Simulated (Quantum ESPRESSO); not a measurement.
# CoO (R3m) in Quantum ESPRESSO: single point with LDA+U

Aim: the single point of CoO with LDA+U.

Program: Quantum ESPRESSO 7.5. These are calculated values, not measurements. Logs are shortened: lines on timing, memory, paths and dates and some standing lists are left out, and cuts for length are marked.

## Step 1: The structure

Symmetry: R3m, No. 160, trigonal system. Conventional cell: a = 3.204 Å, b = 3.204 Å, c = 7.699 Å, α = 90.00°, β = 90.00°, γ = 120.00°. Co (site symmetry 3m) has 4 O at 1.91 to 1.96 Å as nearest neighbours. O (site symmetry 3m) is surrounded by 4 Co at 1.91 to 1.96 Å.

Measurements of this composition are mostly on another form, of space group No. 225.

## Step 2: Single point, LDA+U

Contents of pw.in:

```
&CONTROL
  calculation = 'scf'
  prefix = 'pwscf'
  outdir = './tmp'
  pseudo_dir = './pseudo'
  tprnfor = .true.
  tstress = .true.
  disk_io = 'low'
/
&SYSTEM
  ibrav = 0
  celldm(1) = 8
  nat = 2
  ntyp = 2
  ecutwfc = 56
  ecutrho = 448
  nbnd = 21
  occupations = 'smearing'
  smearing = 'fd'
  degauss = 0.00367493
/
&ELECTRONS
  conv_thr = 4d-10
  electron_maxstep = 120
  mixing_beta = 0.3
/
ATOMIC_SPECIES
Co    58.9332 co_lda_v1.2.uspp.F.UPF
O     15.9990 o_lda_v1.2.uspp.F.UPF
CELL_PARAMETERS alat
  0.3784695865318   0.2185095176627   0.6062408861864
 -0.3784695865318   0.2185095176627   0.6062408861864
  0.0000000000000  -0.4370190353254   0.6062408861864
ATOMIC_POSITIONS crystal
Co     0.9989783200    0.9989783200    0.9989783200
O      0.7510210300    0.7510210300    0.7510210300
K_POINTS automatic
8 8 8 0 0 0
HUBBARD {atomic}
U Co-3d 1.0
```

Contents of relax.in:

```
&CONTROL
  calculation = 'relax'
  prefix = 'pwscf'
  outdir = './tmp'
  pseudo_dir = './pseudo'
  tprnfor = .true.
  tstress = .true.
  disk_io = 'low'
  nstep = 40
  forc_conv_thr = 0.0001
  etot_conv_thr = 1d-06
/
&SYSTEM
  ibrav = 0
  celldm(1) = 8
  nat = 2
  ntyp = 2
  ecutwfc = 56
  ecutrho = 448
  nbnd = 21
  occupations = 'smearing'
  smearing = 'fd'
  degauss = 0.00367493
/
&ELECTRONS
  conv_thr = 4d-10
  electron_maxstep = 120
  mixing_beta = 0.3
/
&IONS
  ion_dynamics = 'bfgs'
/
ATOMIC_SPECIES
Co    58.9332 co_lda_v1.2.uspp.F.UPF
O     15.9990 o_lda_v1.2.uspp.F.UPF
CELL_PARAMETERS alat
  0.3784695865305   0.2185095176634   0.6062408861864
 -0.3784695865305   0.2185095176634   0.6062408861864
 -0.0000000000000  -0.4370190353269   0.6062408861864
ATOMIC_POSITIONS crystal
Co     0.9989783200    0.9989783200    0.9989783200
O      0.7510210300    0.7510210300    0.7510210300
K_POINTS automatic
8 8 8 0 0 0
HUBBARD {atomic}
U Co-3d 1.0
```

Contents of scf2.in:

```
&CONTROL
  calculation = 'scf'
  prefix = 'pwscf'
  outdir = './tmp'
  pseudo_dir = './pseudo'
  tprnfor = .true.
  tstress = .true.
  disk_io = 'low'
/
&SYSTEM
  ibrav = 0
  celldm(1) = 8
  nat = 2
  ntyp = 2
  ecutwfc = 56
  ecutrho = 448
  nbnd = 21
  occupations = 'smearing'
  smearing = 'fd'
  degauss = 0.00367493
/
&ELECTRONS
  conv_thr = 1d-11
  electron_maxstep = 120
  mixing_beta = 0.3
  startingpot = 'file'
  startingwfc = 'file'
/
ATOMIC_SPECIES
Co    58.9332 co_lda_v1.2.uspp.F.UPF
O     15.9990 o_lda_v1.2.uspp.F.UPF
CELL_PARAMETERS alat
  0.3784695865305   0.2185095176634   0.6062408861864
 -0.3784695865305   0.2185095176634   0.6062408861864
 -0.0000000000000  -0.4370190353269   0.6062408861864
ATOMIC_POSITIONS crystal
Co     1.0004236277    1.0004236277    1.0004236277
O      0.7495757223    0.7495757223    0.7495757223
K_POINTS automatic
8 8 8 0 0 0
HUBBARD {atomic}
U Co-3d 1.0
```

Potentials or basis: GBRV 1.5 LDA.

Command:

```bash
$ OMP_NUM_THREADS=1 pw.x -in pw.in > pw.out
$ OMP_NUM_THREADS=1 pw.x -in relax.in > relax.out
$ OMP_NUM_THREADS=1 pw.x -in scf2.in > scf2.out
```

pw.out:

```text
This program is part of the open-source Quantum ESPRESSO suite
     for quantum simulation of materials; please cite
[... 9 lines left out ...]
     --------------------
     sticks:   dense  smooth     PW     G-vecs:    dense   smooth      PW
     Sum        1119     559    187                24669     8735    1657

     Using Slab Decomposition

     bravais-lattice index     =            0
     lattice parameter (alat)  =       8.0000  a.u.
     unit-cell volume          =     154.0167 (a.u.)^3
     number of atoms/cell      =            2
     number of atomic types    =            2
     number of electrons       =        23.00
     number of Kohn-Sham states=           21
     kinetic-energy cutoff     =      56.0000  Ry
     charge density cutoff     =     448.0000  Ry
     scf convergence threshold =      4.0E-10
     mixing beta               =       0.3000
     number of iterations used =            8  plain     mixing
     Exchange-correlation= SLA  PZ   NOGX NOGC
                           (   1   1   0   0   0   0   0)
     Hubbard projectors: atomic
     Hubbard parameters of DFT+U (Dudarev formulation) in eV:
     U(Co-3d) =  1.0000

     Internal variables: lda_plus_u =T, lda_plus_u_kind = 0

     Internal variables: orbital_resolved =F, hub_pot_fix =F, apply_U = F

     celldm(1)=   8.000000  celldm(2)=   0.000000  celldm(3)=   0.000000
     celldm(4)=   0.000000  celldm(5)=   0.000000  celldm(6)=   0.000000

     crystal axes: (cart. coord. in units of alat)
               a(1) = (   0.378470   0.218510   0.606241 )
               a(2) = (  -0.378470   0.218510   0.606241 )
               a(3) = (   0.000000  -0.437019   0.606241 )

     reciprocal axes: (cart. coord. in units 2 pi/alat)
               b(1) = (  1.321110  0.762743  0.549836 )
               b(2) = ( -1.321110  0.762743  0.549836 )
               b(3) = (  0.000000 -1.525487  0.549836 )

     PseudoPot. # 1 for Co read from file:
     co_lda_v1.2.uspp.F.UPF
     Pseudo is Ultrasoft + core correction, Zval = 17.0
     Generated by new atomic code, or converted to UPF format
     Using radial grid of  863 points,  6 beta functions with:
                l(1) =   0
                l(2) =   0
                l(3) =   1
                l(4) =   1
                l(5) =   2
                l(6) =   2
     Q(r) pseudized with  8 coefficients,  rinner =    1.200   1.200   1.200
                                                       1.200   1.200

     PseudoPot. # 2 for O  read from file:
     o_lda_v1.2.uspp.F.UPF
     Pseudo is Ultrasoft + core correction, Zval =  6.0
     Generated by new atomic code, or converted to UPF format
     Using radial grid of  737 points,  5 beta functions with:
                l(1) =   0
                l(2) =   0
                l(3) =   1
                l(4) =   1
                l(5) =   2
     Q(r) pseudized with  8 coefficients,  rinner =    0.900   0.900   0.900
                                                       0.900   0.900

     atomic species   valence    mass     pseudopotential
     Co               17.00    58.93320     Co( 1.00)
     O                 6.00    15.99900     O ( 1.00)

      6 Sym. Ops. (no inversion) found

   Cartesian axes

[... 75 lines left out ...]

     Check: negative core charge=   -0.000023

     Initial potential from superposition of free atoms

     starting charge      22.0000, renormalised to      23.0000

     STARTING HUBBARD OCCUPATIONS:

     =================== HUBBARD OCCUPATIONS ===================
     ------------------------ ATOM    1 ------------------------
     Tr[ns(  1)] =   7.00000
     eigenvalues:
       0.700  0.700  0.700  0.700  0.700
     eigenvectors (columns):
       1.000  0.000  0.000  0.000  0.000
       0.000  1.000  0.000  0.000  0.000
       0.000  0.000  1.000  0.000  0.000
       0.000  0.000  0.000  1.000  0.000
       0.000  0.000  0.000  0.000  1.000
     occupation matrix ns (before diag.):
       0.700  0.000  0.000  0.000  0.000
       0.000  0.700  0.000  0.000  0.000
       0.000  0.000  0.700  0.000  0.000
       0.000  0.000  0.000  0.700  0.000
       0.000  0.000  0.000  0.000  0.700

     Number of occupied Hubbard levels =    7.0000

     Atomic wfc used for Hubbard projectors are NOT orthogonalized

     Starting wfcs are   17 randomized atomic wfcs +    4 random wfcs

     Self-consistent Calculation

     iteration #  1     ecut=    56.00 Ry     beta= 0.30
     Davidson diagonalization with overlap
     ethr =  1.00E-02,  avg # of iterations =  5.6

     =================== HUBBARD OCCUPATIONS ===================
     ------------------------ ATOM    1 ------------------------
     Tr[ns(  1)] =   5.44948
     eigenvalues:
       0.366  0.407  0.407  0.772  0.772
     eigenvectors (columns):
       1.000 -0.000  0.000 -0.000  0.000
       0.000  0.242 -0.537 -0.702 -0.401
       0.000  0.537  0.242 -0.401  0.702
      -0.000 -0.737 -0.332 -0.292  0.511
      -0.000 -0.332  0.737 -0.511 -0.292
     occupation matrix ns (before diag.):
[... 81 lines left out ...]
     iteration # 12     ecut=    56.00 Ry     beta= 0.30
     Davidson diagonalization with overlap
     ethr =  1.04E-11,  avg # of iterations =  1.0

     End of self-consistent calculation

     =================== HUBBARD OCCUPATIONS ===================
     ------------------------ ATOM    1 ------------------------
     Tr[ns(  1)] =   7.87264
     eigenvalues:
       0.688  0.706  0.706  0.918  0.918
     eigenvectors (columns):
       1.000 -0.000  0.000 -0.000  0.000
       0.000  0.230 -0.541 -0.698 -0.410
       0.000  0.541  0.230 -0.410  0.698
      -0.000 -0.745 -0.316 -0.297  0.507
      -0.000 -0.316  0.745 -0.507 -0.297
     occupation matrix ns (before diag.):
       0.688  0.000  0.000  0.000  0.000
       0.000  0.845  0.000 -0.000  0.101
       0.000  0.000  0.845  0.101  0.000
       0.000 -0.000  0.101  0.779 -0.000
[... 252 lines left out ...]
   -83.5032 -47.3019 -47.2143 -47.2109  -8.6438   3.7365   4.5695   5.1062
     8.5815   9.1314   9.5011  10.1363  10.6966  17.3289  19.7157  21.0190
    23.3430  27.9072  32.6285  34.5535  35.8359

          k = 0.8257-0.0953-0.2749 (  1094 PWs)   bands (ev):

   -83.5035 -47.2988 -47.2164 -47.2077  -8.7161   3.7257   4.4990   4.9746
     8.8844   9.1690   9.4820  10.4226  10.8701  17.5670  17.9464  21.9231
    24.1706  29.0089  31.2262  34.1390  35.9681

          k = 0.6606 0.3814-0.3436 (  1090 PWs)   bands (ev):
[... 127 lines left out ...]
   -83.5036 -47.3157 -47.2028 -47.2028  -8.7733   3.4162   4.9069   4.9069
     9.2508   9.2508   9.3075  10.8578  10.8578  16.2348  17.8574  24.1260
    24.1260  27.7561  31.7171  31.7171  36.6308

     the Fermi energy is    10.5250 ev

!    total energy              =    -330.49110031 Ry
     estimated scf accuracy    <          2.3E-10 Ry
     smearing contrib. (-TS)   =      -0.00171203 Ry
     internal energy E=F+TS    =    -330.48938828 Ry

     The total energy is F=E-TS. E is the sum of the following terms:
     one-electron contribution =    -215.43893415 Ry
     hartree contribution      =     118.41232945 Ry
     xc contribution           =     -39.21139039 Ry
     ewald contribution        =    -194.30872876 Ry
     Hubbard energy            =       0.05733556 Ry

     convergence has been achieved in  12 iterations

     Forces acting on atoms (cartesian axes, Ry/au):

     atom    1 type  1   force =     0.00000000   -0.00000000    0.00583431
     atom    2 type  2   force =    -0.00000000    0.00000000   -0.00583431

     Total force =     0.008251     Total SCF correction =     0.000095

     Computing stress (Cartesian axis) and pressure

          total   stress  (Ry/bohr**3)                   (kbar)     P=     -279.73
  -0.00194233  -0.00000000   0.00000000         -285.73       -0.00        0.00
  -0.00000000  -0.00194233  -0.00000000           -0.00     -285.73       -0.00
  -0.00000000  -0.00000000  -0.00182000           -0.00       -0.00     -267.73

=------------------------------------------------------------------------------=
   JOB DONE.
=------------------------------------------------------------------------------=
```

Wall time 2.1 min (1 thread of Intel Xeon Platinum 8488C (Sapphire Rapids), shared host); peak memory 0.15 GiB.

Results:

```
Free energy             : -4496.5622 eV
Pressure after relaxing : -28.1 GPa
Band gap on the k mesh  : none (metal or under the smearing width)
```

Stress tensor (GPa, compression positive):
```
-28.50   0.00   0.00
  0.00 -28.50   0.00
  0.00   0.00 -27.37
```

Step by step:
| step | energy change (eV) | largest force (eV/Å) | pressure (GPa) |
| --- | --- | --- | --- |
| 1 | 0.0000 | 0.1500 | -27.97 |
| 2 | -0.0008 | 0.1078 | -28.02 |
| 3 | -0.0014 | 0.0619 | -28.07 |
| 4 | -0.0017 | 0.0009 | -28.12 |
| 5 | -0.0017 | 0.0000 | -28.12 |

Final structure:
```
Co O
1.0
     1.60222    0.92504    2.56647
    -1.60222    0.92504    2.56647
     0.00000   -1.85008    2.56647
Co O
1 1
Cartesian
  0.0000 0.0000 7.7027
  0.0000 0.0000 5.7713
```

Levels at points of the mesh, in eV from the Fermi level:
| k point | band 7 | band 8 | band 9 | band 10 | band 11 | band 12 | band 13 | band 14 | band 15 | band 16 |
| --- | --- | --- | --- | --- | --- | --- | --- | --- | --- | --- |
| (0.00, 0.00, 0.00) | -5.94 | -5.91 | -1.46 | -1.46 | 0.26 | 1.28 | 1.28 | 1.31 | 14.02 | 14.02 |
| (0.00, 0.00, -0.50) | -5.67 | -5.66 | -1.29 | -1.26 | -1.11 | 0.40 | 0.48 | 5.75 | 7.01 | 13.79 |
| (0.00, -0.50, -0.50) | -5.32 | -5.30 | -1.97 | -1.09 | -0.90 | -0.45 | -0.40 | 5.66 | 9.89 | 11.21 |
| (-0.50, -0.50, -0.50) | -5.68 | -5.68 | -1.27 | -1.27 | -1.15 | 0.40 | 0.40 | 5.71 | 7.27 | 13.58 |

Eigenvalues of the final occupation matrices:
| site | spin | trace | eigenvalues |
| --- | --- | --- | --- |
| Co 1 3d | each | 3.94 | 0.69 0.71 0.71 0.92 0.92 |

Caveat: the pressure on the cell as given is tens of GPa; an odd number of electrons without spin polarisation forces a metal; a magnetic or distorted state may lie lower; the run has no spin polarisation; U without spin polarisation on a metal has little footing.
